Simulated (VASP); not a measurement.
SrTe: single point with PBE

The system is SrTe.

```
Te Sr
1.0
     4.08792    0.00000    0.00000
     0.00000    4.08792    0.00000
     0.00000    0.00000    4.08792
Te Sr
1 1
Direct
  0.50000 0.50000 0.50000
  0.00000 0.00000 0.00000
```

The cell comes from a database or a generator and needn't be the stable form of this composition.

```json
{
  "Program": "VASP 6.6.1",
  "Task": "single point",
  "Functional": "PBE",
  "Potentials or basis": "VASP PAW PBE potentials, release 64 (Te_GW, Sr_sv_GW)",
  "Cutoff": "450 eV",
  "k mesh": "3 × 3 × 3",
  "Occupations": "gaussian, width 0.02 eV",
  "Spin": "no spin polarisation"
}
```

| Item | Value |
| --- | --- |
| Pressure | 0.5 GPa |
| Band gap on the k mesh | 1.37 eV, indirect (least direct gap 1.61 eV) |

Levels at points of the mesh, in eV from the valence-band top:
| k point | band 4 | band 5 | band 6 | band 7 | band 8 | band 9 | band 10 | band 11 | band 12 | band 13 |
| --- | --- | --- | --- | --- | --- | --- | --- | --- | --- | --- |
| (0.00, 0.00, 0.00) | -17.50 | -10.55 | -0.24 | -0.24 | -0.24 | 1.37 | 1.37 | 2.16 | 5.07 | 5.07 |

Wall time 9.3 s on 1 thread of Intel(R) Xeon(R) 6975P-C (Granite Rapids) (shared host), peak memory 0.15 GiB.

Caveat: the k mesh is coarse (spacing up to 0.51 Å⁻¹), so the values aren't converged; spin-orbit coupling is left out, which moves the levels of the heavy elements; an odd mesh through Γ misses points on the zone boundary, where band edges often lie.
